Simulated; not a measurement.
**BaAlGe under strain**

Theory: DFT PBE, scalar-relativistic, plane waves, PAW. Settings: 420 eV cutoff, 12×12×8 k-mesh, Gaussian smearing of 0.10 eV, no spin polarisation.

Starting point, cell and atoms relaxed:

```
Ba Al Ge
1.0
     4.38231    0.00000    0.00000
    -2.19115    3.79519    0.00000
     0.00000    0.00000    5.17370
Ba Al Ge
1 1 1
Direct
  0.00000 0.00000 0.00000
  0.66667 0.33333 0.50000
  0.33333 0.66667 0.50000
```

Deformation: all cell vectors scaled alike, the atoms relaxed, all within the symmetry that the strain leaves. Energies are extrapolated to zero smearing.

| strain (%) | ΔE (meV/atom) | a (Å) | b (Å) | c (Å) |
| --- | --- | --- | --- | --- |
| -3.0 | 36.3 | 4.251 | 4.251 | 5.018 |
| -2.0 | 15.6 | 4.295 | 4.295 | 5.070 |
| -1.0 | 3.8 | 4.338 | 4.338 | 5.122 |
| +0.0 | 0.0 | 4.382 | 4.382 | 5.174 |
| +1.0 | 3.4 | 4.426 | 4.426 | 5.225 |
| +2.0 | 13.1 | 4.470 | 4.470 | 5.277 |
| +3.0 | 28.4 | 4.514 | 4.514 | 5.329 |

Q: What stiffness (1/V) d²E/dε² at zero strain does a cubic fit over all points give?

A: A cubic fit gives (1/V) d²E/dε² = 401 GPa at zero strain (nine times the bulk modulus at fixed shape).

Run times: 7 of the runs behind this (PBE single point; inputs of 3 atoms) needed 13 to 15 s of wall time each (median 15 s), on one thread (processor not recorded). The program was a development build.
